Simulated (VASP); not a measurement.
Set up this calculation in VASP 6.6.1, as the native input.

```yaml
Task: single point
Functional: PBE
Potentials_or_basis: VASP PAW PBE potentials, release 64 (Te, Na_pv)
Cutoff: 520 eV
k_mesh: 6 × 6 × 6
Occupations: fermi-dirac, width 0.05 eV
Spin: no spin polarisation
Further_INCAR_settings: ALGO = Normal; EDIFF = 1e-07; NBANDS = 17
```

The structure of Na2Te lies in POSCAR:

```
Na2Te
1.0
    0.0000000000      3.6570000000      3.6570000000
    3.6570000000      0.0000000000      3.6570000000
    3.6570000000      3.6570000000      0.0000000000
Te Na
1 2
Direct
   -0.0079350000      0.0041400000     -0.0013560000
    0.7440050000      0.7481610000      0.7516550000
    0.2479250000      0.2398060000      0.2476150000
```

The cell isn't the ideal one: atoms moved at random, drawn with an rms of 0.05 Å.

One way to write it, as run:

INCAR

```
SYSTEM = Na2Te
PREC = Accurate
ENCUT = 520
EDIFF = 1E-7
ISMEAR = -1
SIGMA = 0.05
LREAL = .FALSE.
LASPH = .TRUE.
NELM = 80
ALGO = Normal
ISIF = 2
LWAVE = .FALSE.
LCHARG = .FALSE.
GGA = PE
NBANDS = 17
```

KPOINTS

```
regular mesh
0
G
  6 6 6
  0 0 0
```

Potentials or basis: VASP PAW PBE potentials, release 64 (Te, Na_pv).

Launch:

```console
$ cat potpaw_PBE.64/Te/POTCAR potpaw_PBE.64/Na_pv/POTCAR > POTCAR
$ mpirun -np 1 vasp_std > vasp.out
```

Results of the run:

```yaml
Pressure: 0.2 GPa
Largest_force: 0.094 eV/Å
Band_gap_on_the_k_mesh: 2.03 eV, direct
```

Caveat: spin-orbit coupling is left out, which moves the levels of the heavy elements.

It took 75 s on 1 thread of Intel(R) Xeon(R) 6975P-C (Granite Rapids) (shared host), peak memory 0.34 GiB.
